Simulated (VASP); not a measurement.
# WS2 (R3m) in VASP: further runs, part 2 of 2

VASP 6.6.1.

## (4) Vibrations by finite differences, PBEsol+D3(BJ)

This run uses another cell than the first one, of 16.43 Å³/atom, 0.926 times its volume.

The input, INCAR:

```
SYSTEM = WS2
  PREC = Accurate
  ENCUT = 520
  EDIFF = 1E-8
  ISMEAR = 0
  SIGMA = 0.02
  LREAL = .FALSE.
  LASPH = .TRUE.
  NELM = 100
  ALGO = Normal
  ISIF = 2
  LWAVE = .FALSE.
  LCHARG = .FALSE.
  GGA = PS
  IVDW = 12
  NBANDS = 20
  IBRION = 6
  NFREE = 2
  POTIM = 0.015
  NSW = 1
  KPAR = 4
```

The input, KPOINTS:

```
Automatic mesh
0
G
  9 9 9
  0 0 0
```

The input, POSCAR:

```
WS2                                     
1.0
    1.5604807378      0.9009439787      5.8442777980
   -1.5604807378      0.9009439787      5.8442777980
    0.0000000000     -1.8018879481      5.8442777980
  W               S             
     1     2
Direct
     0.0006376209536434    0.0006376209536434    0.0006376209537500
     0.2445215074273908    0.2445215074273908    0.2445215074274618
     0.4235408716189599    0.4235408716189599    0.4235408716187823
```

Potentials or basis: VASP PAW PBE potentials, release 64 (W_sv, S).

The run is started by

```
$ cat potpaw_PBE.64/W_sv/POTCAR potpaw_PBE.64/S/POTCAR > POTCAR
$ mpirun -np 4 vasp_std > vasp.out
```

OUTCAR:

```text
SYSTEM = WS2
   PREC = Accurate
   ENCUT = 520
   EDIFF = 1E-8
   ISMEAR = 0
   LREAL = .FALSE.
   LASPH = .TRUE.
   NELM = 100
   ISIF = 2
   GGA = PS
   IVDW = 12
   IBRION = 6
   NFREE = 2
   POTIM = 0.015
   NSW = 1
 IVDW          = 12

 ion  position               nearest neighbor table
   1  0.001  0.001  0.001-   2 2.39   2 2.39   2 2.39   3 2.39   3 2.39   3 2.39
   2  0.245  0.245  0.245-   1 2.39   1 2.39   1 2.39
   3  0.424  0.424  0.424-   1 2.39   1 2.39   1 2.39
[... 1014 lines left out ...]
  z     0.00177     0.00177     0.06298     0.00000     0.00000     0.00000

 INTERNAL STRAIN TENSOR FOR ION    3 for displacements in x,y,z  (eV/Angst):
          X           Y           Z          XY          YZ          ZX
  --------------------------------------------------------------------------------
  x     0.00000     0.00000    -0.00000     4.32485     0.00000   -15.64918
  y     4.32485    -4.32485    -0.00000     0.00000   -15.64918    -0.00000
  z   -11.70826   -11.70826   -30.17468     0.00000    -0.00000     0.00000

 Eigenvectors and eigenvalues of the dynamical matrix
 ----------------------------------------------------

   1 f  =   13.196523 THz    82.916199 2PiTHz  440.188625 cm-1    54.576409 meV
             X         Y         Z           dx          dy          dz
      0.000000  0.000000  0.011179    -0.000000   -0.000000   -0.491879
      0.000000  0.000000  4.287155     0.000000    0.000000    0.768360
      0.000000  0.000000  7.425872     0.000000    0.000000    0.409484
[... 43 lines left out ...]
   9 f/i=    0.000419 THz     0.002631 2PiTHz    0.013968 cm-1     0.001732 meV
             X         Y         Z           dx          dy          dz
      0.000000  0.000000  0.011179     0.000000   -0.000000   -0.861050
      0.000000  0.000000  4.287155     0.000000   -0.000000   -0.359593
      0.000000  0.000000  7.425872     0.000000   -0.000000   -0.359564

 ELASTIC MODULI CONTR FROM IONIC RELAXATION (kBar)
 Direction    XX          YY          ZZ          XY          YZ          ZX
 --------------------------------------------------------------------------------
 XX        -500.2394   -312.3739  -1046.2232      0.0000     30.7845     -0.0000
 YY        -312.3739   -500.2394  -1046.2232     -0.0000    -30.7845      0.0000
 ZZ       -1046.2232  -1046.2232  -2693.9855     -0.0000     -0.0000      0.0000
 XY           0.0000     -0.0000     -0.0000    -93.9328      0.0000     30.7845
 YZ          30.7845    -30.7845     -0.0000      0.0000  -1436.2120      0.0000
 ZX          -0.0000      0.0000      0.0000     30.7845      0.0000  -1436.2114
 --------------------------------------------------------------------------------
```

stdout:

```text
POSCAR found type information on POSCAR W S
 POSCAR found :  2 types and       3 ions
 scaLAPACK will be used
 -----------------------------------------------------------------------------
|                                                                             |
|                                                                             |
|     You enforced a specific xc type in the INCAR file but a different       |
|     I HOPE YOU KNOW WHAT YOU ARE DOING!                                     |
|                                                                             |
 -----------------------------------------------------------------------------

 LDA part: xc-table for (Slater+PW92), standard interpolation
 POSCAR, INCAR and KPOINTS ok, starting setup
 FFT: planning ... GRIDC
 FFT: planning ... GRID_SOFT
 FFT: planning ... GRID
 WAVECAR not read
 entering main loop
 Found     6 degrees of freedom:
 Finite differences POTIM= 0.01500 DOF=   6
 bond charge predicted
 Finite differences progress:
 bond charge predicted
 Finite differences progress:
 bond charge predicted
 Finite differences progress:
 bond charge predicted
 Finite differences progress:
 bond charge predicted
 Finite differences progress:
 bond charge predicted
 Finite differences progress:
 bond charge predicted
 Finite differences progress:
 bond charge predicted
 Finite differences progress:
 bond charge predicted
 Finite differences progress:
 bond charge predicted
 Finite differences progress:
 bond charge predicted
 Finite differences progress:
 bond charge predicted
 Finite differences progress:
```

Wall time 22 min (4 MPI ranks of Intel Xeon Platinum 8259CL at 2.50GHz (Skylake/Cascade Lake), shared host); peak memory 0.77 GiB.

What came out:

* Highest phonon frequency at Γ, LO-TO splitting left out: 440 cm⁻¹
* Dispersion energy per atom: -0.418 eV

Phonon frequencies in cm⁻¹ (negative: imaginary):
| q point | frequencies |
| --- | --- |
| (0.000, 0.000, 0.000) | 0 0 0 305 305 359 359 431 440 |

Caveat: the PAW data sets were made with another functional, which shifts forces and pressure a little. Spin-orbit coupling is left out, which matters for the levels of W.
